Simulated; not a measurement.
A surface is cut from this relaxed crystal of GaSb:

```xyz
4
Lattice="4.3798 0.0000 0.0000 -2.1899 3.7930 0.0000 0.0000 0.0000 7.2162" Properties=species:S:1:pos:R:3 pbc="T T T"
Ga    2.1899    1.2643    3.6107
Ga    0.0000    2.5287    0.0026
Sb    2.1899    1.2643    6.3109
Sb    0.0000    2.5287    2.7028
```

Miller indices refer to the conventional cell of P6_3mc (No. 186), a = 4.380 Å, b = 4.380 Å, c = 7.216 Å, α = 90.00°, β = 90.00°, γ = 120.00°.

The (100) slab of 6 planes, 8.9 Å thick with 15 Å of vacuum as cut; outer planes GaSb (top) and GaSb (bottom).

The calculation used an electronic-structure code, DFT PBE, scalar-relativistic, plane waves, PAW. Settings: cutoff 420 eV, Γ-centred mesh 8×5×1 on the computed 12-atom cell, Gaussian smearing of 0.10 eV; no spin polarisation. The cell repeats along c with a dipole correction in the vacuum.

With the atoms at the bulk's places:

* Surface energy (mean of both faces): 0.67 J/m²
* Work function: 4.46 eV

Problem. What changes when all atoms relax within this surface cell and its symmetry?

Solution. The energy falls by 0.298 J/m² a face, and the largest move is 0.69 Å.

| Item | Value |
| --- | --- |
| Surface energy (mean of both faces) | 0.37 J/m² |

```json
{"plane (bottom to top)": "1", "atoms": "GaSb", "spacing to next, bulk (Å)": "1.264", "relaxed (Å)": "1.073", "change (%)": "-15.1", "rumpling (Å)": "0.894"}
{"plane (bottom to top)": "2", "atoms": "GaSb", "spacing to next, bulk (Å)": "2.529", "relaxed (Å)": "2.573", "change (%)": "+1.7", "rumpling (Å)": "0.127"}
{"plane (bottom to top)": "3", "atoms": "GaSb", "spacing to next, bulk (Å)": "1.264", "relaxed (Å)": "1.262", "change (%)": "-0.2", "rumpling (Å)": "0.092"}
{"plane (bottom to top)": "4", "atoms": "GaSb", "spacing to next, bulk (Å)": "2.529", "relaxed (Å)": "2.573", "change (%)": "+1.7", "rumpling (Å)": "0.092"}
{"plane (bottom to top)": "5", "atoms": "GaSb", "spacing to next, bulk (Å)": "1.264", "relaxed (Å)": "1.073", "change (%)": "-15.1", "rumpling (Å)": "0.127"}
{"plane (bottom to top)": "6", "atoms": "GaSb", "spacing to next, bulk (Å)": "", "relaxed (Å)": "", "change (%)": "", "rumpling (Å)": "0.894"}
```

Spin-orbit coupling is left out, which matters for the bands of heavy elements. An odd mesh misses points on the zone edge, so a gap read on it can be too wide. Gaps are read on the k points sampled, so a band crossing between them can be missed.

The reference crystal is the wurtzite form of GaSb, which isn't its usual structure.

Wall times, where recorded: PBE single point (2 runs, 4 to 12 atoms), 54 s to 3 min each on one thread of Arm Neoverse V2; PBE cell relaxation (4 atoms), 2 min on one thread of Intel Xeon Platinum 8488C (Sapphire Rapids); PBE relaxation (12 atoms), 21 min on one thread of Arm Neoverse V2. Launch command: `dft run input.yaml --threads 1 --pin off --max-ram 2560MiB --backend cpu --events-out ev --progress --plain --runs-dir out`. The times give a sense of scale, and aren't a controlled comparison. The hosts were shared, and the program was a development build.
